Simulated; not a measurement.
All cells below were computed with r2SCAN (plane-wave PAW, no spin polarisation, atoms fixed as given).

Problem. Rank them by pressure, from most stretched to most compressed.
A.
Ba3RhO (500 eV, 6×6×6 mesh on the cell that ran, as a rule the primitive one, fermi-dirac 0.1 eV)
```
Ba Rh O
1.0
     0.00000    7.48237    0.00000
     7.48237    0.00000    0.00000
     3.74119    3.74119   -5.29108
Ba Rh O
6 2 2
Direct
  0.25000 0.22778 0.50000
  0.75000 0.77222 0.50000
  0.26133 0.26133 0.97734
  0.23867 0.73867 0.02266
  0.73867 0.73867 0.02266
  0.76133 0.26133 0.97734
  0.25000 0.75010 0.50000
  0.75000 0.24990 0.50000
  0.00000 0.00000 0.00000
  0.50000 0.50000 0.00000
```
B.
Sc3TlB (500 eV, 7×7×7 mesh on the cell that ran, as a rule the primitive one, fermi-dirac 0.1 eV)
```cif
data_structure
_symmetry_space_group_name_H-M 'Pm-3m'
_symmetry_Int_Tables_number 221
_cell_length_a 4.5908
_cell_length_b 4.5908
_cell_length_c 4.5908
_cell_angle_alpha 90.000
_cell_angle_beta 90.000
_cell_angle_gamma 90.000
_cell_volume 96.75
loop_
_atom_site_label
_atom_site_type_symbol
_atom_site_symmetry_multiplicity
_atom_site_Wyckoff_symbol
_atom_site_fract_x
_atom_site_fract_y
_atom_site_fract_z
_atom_site_occupancy
Tl1 Tl 1 a 0.00000 0.00000 0.00000 1
Sc1 Sc 3 c 0.00000 0.50000 0.50000 1
B1 B 1 b 0.50000 0.50000 0.50000 1
```
C.
CsTlCl3 (500 eV, 3×3×3 mesh on the cell that ran, as a rule the primitive one, cold 0.0126 eV)
```cif
data_structure
_symmetry_space_group_name_H-M 'P 1'
_symmetry_Int_Tables_number 1
_cell_length_a 7.7350
_cell_length_b 7.6298
_cell_length_c 6.8154
_cell_angle_alpha 89.665
_cell_angle_beta 91.389
_cell_angle_gamma 118.279
_cell_volume 354.11
loop_
_atom_site_label
_atom_site_type_symbol
_atom_site_fract_x
_atom_site_fract_y
_atom_site_fract_z
_atom_site_occupancy
Cs1 Cs 0.64982 0.29076 0.24310 1
Cs2 Cs 0.30937 0.65748 0.75427 1
Cl1 Cl 0.16306 0.83112 0.26227 1
Cl2 Cl 0.32178 0.17127 0.74414 1
Cl3 Cl 0.14833 0.33155 0.25289 1
Cl4 Cl 0.84180 0.15558 0.74535 1
Cl5 Cl 0.67339 0.83344 0.22822 1
Cl6 Cl 0.85533 0.65352 0.75938 1
Tl1 Tl 0.01029 0.99638 0.00059 1
Tl2 Tl 0.99725 0.00205 0.47895 1
```

Solution. A (-0.5 GPa), C (0.7 GPa), B (5.0 GPa).

Origins: Sc3TlB, a database entry at a rescaled volume; CsTlCl3, a known structure type with other elements, at an estimated volume; Ba3RhO, a known structure type with other elements, at an estimated volume. Caveats for one or more cells: many states at the Fermi level without spin polarisation, so a magnetic state may lie lower; the k mesh is coarse if the cell is a metal.

Cost: 3 timed runs behind this (inputs of 5 to 10 atoms) took 48 s to 4.8 min of wall time each, on one thread (processor not recorded). Launch command of the longest: `dft run input.yaml --threads 1 --pin off --max-ram 2560MiB --backend cpu --events-out ev --progress --plain --runs-dir out`. The program was a development build.
